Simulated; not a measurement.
Crystal: Bi2Te2S (Tetradymite).

```xyz
5
Lattice="2.1627 1.2486 10.0236 -2.1627 1.2486 10.0236 0.0000 -2.4973 10.0236" Properties=species:S:1:pos:R:3 pbc="T T T"
Bi    0.0000    0.0000   11.7877
Bi    0.0000    0.0000   18.2830
Te    0.0000    0.0000   23.6958
Te    0.0000    0.0000    6.3750
S     0.0000    0.0000    0.0000
```

* Program: an electronic-structure code
* Task: relaxation of cell and atoms
* Functional: PBEsol
* Potentials or basis: built-in PAW
* Cutoff: 420 eV (not typed: the program's choice for these potentials)
* k mesh: 7 × 7 × 7
* Occupations: fermi-dirac, width 0.05 eV
* Spin: no spin polarisation

At the start: volume 32.48 Å³/atom.

How do energy, volume and symmetry change on relaxing?

It ends after 7 steps and the volume is 30.58 Å³/atom (-5.8 %); space group R-3m (No. 166, to 0.05 Å).

Step by step:
```csv
step,energy change (eV),largest force (eV/Å),volume (Å³)
1,0.0000,0.7742,162.41
2,-0.0335,0.9365,145.15
3,-0.1867,0.1077,153.76
4,-0.1900,0.0253,152.70
5,-0.1901,0.0050,152.68
6,-0.1902,0.0007,152.91
7,-0.1887,0.0006,152.91
```

Final structure:
```
Bi Te S
1.0
     2.11939    1.22363    9.82719
    -2.11939    1.22363    9.82719
     0.00000   -2.44726    9.82719
Bi Te S
2 2 1
Direct
  0.39115 0.39115 0.39115
  0.60885 0.60885 0.60885
  0.78502 0.78502 0.78502
  0.21498 0.21498 0.21498
  0.00000 0.00000 0.00000
```

Caveat: the plane-wave basis is chosen anew once the cell has moved, so the energies of steps on either side of that aren't comparable; the PAW data sets come from PBE, with cores solved anew for the run's functional, which leaves a small shift of forces and pressure.

Run time: a run of the PBEsol cell relaxation behind this (5 atoms in its input) took 87 s on one thread of Intel Xeon at 2.3 GHz, with a peak memory of 0.59 GiB. Launch command: `dft run input.yaml --threads 1 --pin off --max-ram 3584MiB --backend cpu --events-out ev --progress --plain --runs-dir out`. The host was shared, and the program was a development build.
